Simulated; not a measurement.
TiPd: the effect of functional

Crystal: TiPd.

```xyz
2
Lattice="2.7767 0.0000 0.0000 0.0000 2.7767 0.0000 0.0000 0.0000 3.8135" Properties=species:S:1:pos:R:3 pbc="T T T"
Pd    1.3883    1.3883    1.9068
Ti    0.0000    0.0000    0.0000
```

The cell comes from a database or a generator and needn't be the stable form of this composition.

The cell isn't the ideal one: volume scaled by 0.96.

Alike in all runs:

```yaml
Program: an electronic-structure code
Task: single point
Potentials_or_basis: all-electron LAPW, scalar-relativistic
Cutoff: 261 eV (chosen from the basis error)
Basis_error_allowed: 0.001 eV/atom
k_mesh: 9 × 9 × 7
Occupations: fermi-dirac, width 0.05 eV
Spin: no spin polarisation
```

**Question.** One run gave: pressure 3.1 GPa. Which functional did it use?
A. r2SCAN
B. LDA
C. PBEsol

**Answer.** C.

```csv
functional,pressure (GPa)
LDA,-2.4
PBEsol,3.1
r2SCAN,7.4
```

Runs at the PBE level aren't shown here.

Time and hardware: 3 timed runs behind this (inputs of 2 atoms) needed 22 to 27 s of wall time each, on one thread of Intel Xeon at 2.7 GHz. The hosts were shared, and the program was a development build.
